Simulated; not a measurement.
The system is MnO2.

```
Mn O
1.0
     2.85496    0.00000    0.00000
    -1.42748    2.47246    0.00000
     0.00000    0.00000   10.22174
Mn O
2 4
Cartesian
  0.0000 0.0000 5.1109
  0.0000 0.0000 0.0000
  1.4275 0.8242 4.1588
  1.4275 0.8242 0.9521
  0.0000 1.6483 6.0630
  0.0000 1.6483 9.2697
```

Measurements of this composition are mostly on another form, of space group No. 136.

Program: an electronic-structure code. Alike in all runs: task band structure; potentials or basis all-electron LAPW, scalar-relativistic; spin collinear, ferromagnetic start; cell as given; k mesh 11 × 11 × 3; smearing fermi-dirac 0.05 eV; basis error allowed 0.002 eV/atom.

**Question.** Order these runs on this cell by their band gap on the k mesh, lowest first.
A. level PBEsol; cutoff (eV) 417
B. level r2SCAN; cutoff (eV) 418
C. level LDA; cutoff (eV) 417

**Answer.** C (0.51 eV), A (0.81 eV), B (2.05 eV).

Caveats: only a ferromagnetic start was run, and an antiferromagnetic order may lie lower in energy.

A k mesh can miss the band edges.

Not every run made on this cell is shown here.

Wall-clock times with 6 atoms in the input: LDA band structure, 92 s; PBEsol band structure, 1.8 min; r2SCAN band structure, 2.3 min. They ran on 4 threads of Intel Xeon at 2.5 GHz (Skylake/Cascade Lake). This isn't a like-for-like benchmark. The hosts were shared, so the times are rough. The program was a development build.
